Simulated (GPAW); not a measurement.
The system is GaP.

```
Ga P
1.0
     0.00000    2.72525    2.72525
     2.72525    0.00000    2.72525
     2.72525    2.72525    0.00000
Ga P
1 1
Direct
  0.00000 0.00000 0.00000
  0.75000 0.75000 0.75000
```

* Program: GPAW 26.7.0
* Task: relaxation of cell and atoms
* Functional: BLYP
* Dispersion: D3(BJ)
* Potentials or basis: PAW data sets generated in the run's folder for this functional
* Cutoff: 600 eV
* Basis: pw
* k mesh: 8 × 8 × 8
* Occupations: fermi-dirac, width 0.05 eV
* Spin: no spin polarisation

At the start: pressure 1.8 GPa; volume 20.24 Å³/atom.

**Question.** How do energy, volume and symmetry change on relaxing?

**Answer.** Over 3 steps the energy falls by 2.2 meV/atom and the volume is 20.64 Å³/atom (+2.0 %); space group F-43m (No. 216, to 0.05 Å).

The path:
| step | energy change (eV) | largest force (eV/Å) | pressure (GPa) | volume (Å³) |
| --- | --- | --- | --- | --- |
| 1 | 0.0000 | 0.0000 | 1.76 | 40.48 |
| 2 | -0.0019 | 0.0000 | 1.33 | 40.67 |
| 3 | -0.0045 | 0.0000 | 0.03 | 41.28 |

Final structure:
```xyz
2
Lattice="0.0000 2.7432 2.7432 2.7432 0.0000 2.7432 2.7432 2.7432 0.0000" Properties=species:S:1:pos:R:3 pbc="T T T"
Ga    0.0000    0.0000    0.0000
P     4.1148    4.1148    4.1148
```

Caveat: the data sets keep Ga 3d, Li 1s and Be 1s frozen, and some such compounds lay over 1.5 % in volume off other programs; the real-space grid changes only in steps as the cell moves.

Cost: the BLYP+D3(BJ) cell relaxation behind this (2 atoms in its input) took 28 s on one thread of Arm Neoverse V1. The host was shared with other jobs, which can slow a run.
